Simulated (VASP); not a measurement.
# SrTe (Pm-3m) in VASP: single point with PBE

Aim: the single point of SrTe with PBE.

Program: VASP 6.6.1. These are calculated values, not measurements. Logs are shortened: lines on timing, memory, paths and dates and some standing lists are left out, and cuts for length are marked.

### Step 1. The crystal as given

Symmetry: Pm-3m, No. 221, cubic system. Conventional cell: a = 4.088 Å, b = 4.088 Å, c = 4.088 Å, α = 90.00°, β = 90.00°, γ = 90.00°. Te (site symmetry m-3m) has 8 Sr at 3.54 Å as nearest neighbours. Around Sr (site symmetry m-3m) lie 8 Te at 3.54 Å.

The cell comes from a database or a generator and needn't be the stable form of this composition.

### Step 2. Single point, PBE

The input, INCAR:

```
SYSTEM = SrTe
PREC = Accurate
ENCUT = 520
EDIFF = 1E-7
ISMEAR = 0
SIGMA = 0.02
LREAL = .FALSE.
LASPH = .TRUE.
NELM = 80
ALGO = Normal
ISIF = 2
LWAVE = .FALSE.
LCHARG = .FALSE.
GGA = PE
```

The input, KPOINTS:

```
Automatic mesh
0
G
  3 3 3
  0 0 0
```

The input, POSCAR:

```
SrTe
1.0
    4.0879160000      0.0000000000      0.0000000000
    0.0000000000      4.0879160000      0.0000000000
    0.0000000000      0.0000000000      4.0879160000
Te Sr
1 1
Direct
    0.5000000000      0.5000000000      0.5000000000
    0.0000000000      0.0000000000      0.0000000000
```

Potentials or basis: VASP PAW PBE potentials, release 64 (Te, Sr_sv).

Run with:

```
$ cat potpaw_PBE.64/Te/POTCAR potpaw_PBE.64/Sr_sv/POTCAR > POTCAR
$ mpirun -np 1 vasp_std > vasp.out
```

OUTCAR:

```text
SYSTEM = SrTe
   PREC = Accurate
   ENCUT = 520
   EDIFF = 1E-7
   ISMEAR = 0
   LREAL = .FALSE.
   LASPH = .TRUE.
   NELM = 80
   ISIF = 2
   GGA = PE

 ion  position               nearest neighbor table
   1  0.500  0.500  0.500-   2 3.54   2 3.54   2 3.54   2 3.54   2 3.54   2 3.54   2 3.54   2 3.54

   2  0.000  0.000  0.000-   1 3.54   1 3.54   1 3.54   1 3.54   1 3.54   1 3.54   1 3.54   1 3.54

  LATTYP: Found a simple cubic cell.
 ALAT       =     4.0879160000

  Lattice vectors:

 A1 = (   4.0879160000,   0.0000000000,   0.0000000000)
 A2 = (   0.0000000000,   4.0879160000,   0.0000000000)
 A3 = (   0.0000000000,   0.0000000000,   4.0879160000)

Analysis of symmetry for initial positions (statically):
=====================================================================
 Subroutine PRICEL returns:
 Original cell was already a primitive cell.

 Routine SETGRP: Setting up the symmetry group for a
 simple cubic supercell.

 Subroutine GETGRP returns: Found 48 space group operations
 (whereof 48 operations were pure point group operations)
 out of a pool of 48 trial point group operations.

The static configuration has the point symmetry O_h .

Analysis of symmetry for dynamics (positions and initial velocities):
=====================================================================
 Subroutine PRICEL returns:
 Original cell was already a primitive cell.

 Routine SETGRP: Setting up the symmetry group for a
 simple cubic supercell.

 Subroutine GETGRP returns: Found 48 space group operations
 (whereof 48 operations were pure point group operations)
 out of a pool of 48 trial point group operations.

The dynamic configuration has the point symmetry O_h .

 Subroutine INISYM returns: Found 48 space group operations
 (whereof 48 operations are pure point group operations),
 and found     1 'primitive' translations

----------------------------------------------------------------------------------------

                                     Primitive cell

  volume of cell :      68.3134

  direct lattice vectors                    reciprocal lattice vectors
     4.087916000  0.000000000  0.000000000     0.244623422  0.000000000  0.000000000
     0.000000000  4.087916000  0.000000000     0.000000000  0.244623422  0.000000000
     0.000000000  0.000000000  4.087916000     0.000000000  0.000000000  0.244623422

  length of vectors
     4.087916000  4.087916000  4.087916000     0.244623422  0.244623422  0.244623422

  position of ions in fractional coordinates (direct lattice)
[... 69 lines left out ...]
   NELECT =      16.0000    total number of electrons
   NUPDOWN=      -1.0000    fix difference up-down
   EMIN   =  10.00;   EMAX   =-10.00  energy-range for DOS
   EFERMI =   0.00;   METHOD = LEGACY
   ISMEAR =     0;   SIGMA  =   0.02  broadening in eV -4-tet -1-fermi 0-gaus
   EFERMI_NEDOS =   21; number of points for ismear=-14 and -15
   IALGO  =     38    algorithm
   IMIX   =      4    mixing-type and parameters
     AMIX     =   0.40;   BMIX     =  1.00
     AMIX_MAG =   1.60;   BMIX_MAG =  1.00
  volume/ion in A,a.u.               =      34.16       230.50
  Fermi-wavevector in a.u.,A,eV,Ry     =   1.009128  1.906975 13.855344  1.018339
  Thomas-Fermi vector in A             =   2.142037
   LORBIT       =      0    0 simple, 1 ext, 2 COOP (PROOUT), +10 PAW based schemes
   GGA     = PE    functional components
   LHFCALC =     F    Hartree Fock is set to
   AEXX    =    0.0000 exact exchange contribution
   IVDW    =     0    specifies the selected vdW correction
   LEPSILON=     F    determine dielectric tensor
   LRPA    =     F    only Hartree local field effects (RPA)
 non-spin polarized calculation
 Gauss-broadening in eV      SIGMA  =   0.02
  energy-cutoff  :      520.00
  volume of cell :       68.31
 maximum number of plane-waves:      1839
 NGX is ok and might be reduce to    30
   NGX = 15   NGY = 15   NGZ = 15

 number of electron      16.0000000 magnetization

 Free energy of the ion-electron system (eV)
  ---------------------------------------------------
  ext. energy  EPLUGINS =         0.00000000
  ---------------------------------------------------
  free energy    TOTEN  =        -7.59070606 eV

  energy without entropy =       -7.59070606  energy(sigma->0) =       -7.59070606

 E-fermi :   4.1819     XC(G=0):  -8.9231

 val. band max:        4.0886218977   @ k =   0.3333   0.3333   0.0000
 cond. band min:       5.4489693584   @ k =   0.0000   0.0000   0.0000
 fundamental gap:      1.3603474607
 Fermi energy:         4.1818673776

 k-point     1 :       0.0000    0.0000    0.0000
  band No.  band energies     occupation
      1     -31.5323      2.00000
      2     -13.4598      2.00000
      3     -13.4598      2.00000
      4     -13.4598      2.00000
      5      -6.4613      2.00000
      6       3.8491      2.00000
      7       3.8491      2.00000
      8       3.8491      2.00000
      9       5.4490      0.00000
     10       5.4490      0.00000
     11       6.2478      0.00000
     12       9.1307      0.00000
[... 31 lines left out ...]
 k-point     4 :       0.3333    0.3333    0.3333
  band No.  band energies     occupation
      1     -31.5130      2.00000
      2     -13.5630      2.00000
      3     -13.5521      2.00000
      4     -13.5521      2.00000
      5      -5.4551      2.00000
      6       1.7671      2.00000
      7       1.7671      2.00000
      8       2.0023      2.00000
      9       6.9255      0.00000
     10       7.3441      0.00000
     11       7.3441      0.00000
     12       9.9837      0.00000

------------------------ aborting loop because EDIFF is reached ----------------------------------------

  FORCE on cell =-STRESS in cart. coord.  units (eV):
  Direction    XX          YY          ZZ          XY          YZ          ZX
  --------------------------------------------------------------------------------------
  -------------------------------------------------------------------------------------
  Total        0.2757916      0.2757916      0.2757916      0.0000000      0.0000000     -0.0000000
  in kB        6.4682352      6.4682352      6.4682352      0.0000000      0.0000000     -0.0000000
  external PRESSURE =       6.4682352 kB  Pullay stress =       0.0000000 kB

 VOLUME and BASIS-vectors are now :
 -----------------------------------------------------------------------------
  energy-cutoff  :      520.00
  volume of cell :       68.31
      direct lattice vectors                 reciprocal lattice vectors
     4.087916000  0.000000000  0.000000000     0.244623422  0.000000000  0.000000000
     0.000000000  4.087916000  0.000000000     0.000000000  0.244623422  0.000000000
     0.000000000  0.000000000  4.087916000     0.000000000  0.000000000  0.244623422

 POSITION                                       TOTAL-FORCE (eV/Angst)
 -----------------------------------------------------------------------------------
      2.04396      2.04396      2.04396         0.000000      0.000000      0.000000
      0.00000      0.00000      0.00000         0.000000      0.000000      0.000000
 -----------------------------------------------------------------------------------
    total drift:                                0.000000     -0.000000     -0.000000

  FREE ENERGIE OF THE ION-ELECTRON SYSTEM (eV)
  ---------------------------------------------------
  free  energy   TOTEN  =        -7.5907060605 eV

  energy  without entropy=       -7.5907060605  energy(sigma->0) =       -7.59070606
```

OSZICAR:

```text
N       E                     dE             d eps       ncg     rms          rms(c)
DAV:   1     0.692619429531E+02    0.69262E+02   -0.72376E+03    96   0.117E+03
DAV:   2    -0.305064915420E+01   -0.72313E+02   -0.66796E+02   112   0.208E+02
DAV:   3    -0.745922469815E+01   -0.44086E+01   -0.43590E+01   116   0.447E+01
DAV:   4    -0.773910221363E+01   -0.27988E+00   -0.27964E+00   156   0.108E+01
DAV:   5    -0.774197091494E+01   -0.28687E-02   -0.28686E-02   116   0.128E+00    0.120E+01
DAV:   6    -0.759874539372E+01    0.14323E+00   -0.25961E-01   116   0.283E+00    0.765E+00
DAV:   7    -0.759363924446E+01    0.51061E-02   -0.31462E-01   136   0.346E+00    0.103E+00
DAV:   8    -0.759029201308E+01    0.33472E-02   -0.41835E-02   120   0.977E-01    0.256E-01
DAV:   9    -0.759049523333E+01   -0.20322E-03   -0.14851E-03   120   0.258E-01    0.113E-01
DAV:  10    -0.759067647695E+01   -0.18124E-03   -0.14606E-04   120   0.870E-02    0.309E-02
DAV:  11    -0.759070521051E+01   -0.28734E-04   -0.38754E-05   116   0.403E-02    0.155E-02
DAV:  12    -0.759070599379E+01   -0.78328E-06   -0.25872E-06   132   0.981E-03    0.797E-03
DAV:  13    -0.759070613012E+01   -0.13633E-06   -0.82492E-07   116   0.636E-03    0.239E-03
DAV:  14    -0.759070606051E+01    0.69602E-07   -0.24642E-07   120   0.293E-03
   1 F= -.75907061E+01 E0= -.75907061E+01  d E =-.182012E-11
```

Run time: 8 s. Hardware: 1 thread of Intel Xeon 6975P-C (Granite Rapids), shared host; peak memory 0.15 GiB.

What came out:

```yaml
Free_energy: -7.5907 eV
Pressure: 0.6 GPa
Band_gap_on_the_k_mesh: 1.36 eV, indirect (least direct gap 1.60 eV)
```

Caveat: the k mesh is coarse (spacing up to 0.51 Å⁻¹), so the values aren't converged; spin-orbit coupling is left out, which moves the levels of the heavy elements; an odd mesh through Γ misses points on the zone boundary, where band edges often lie.
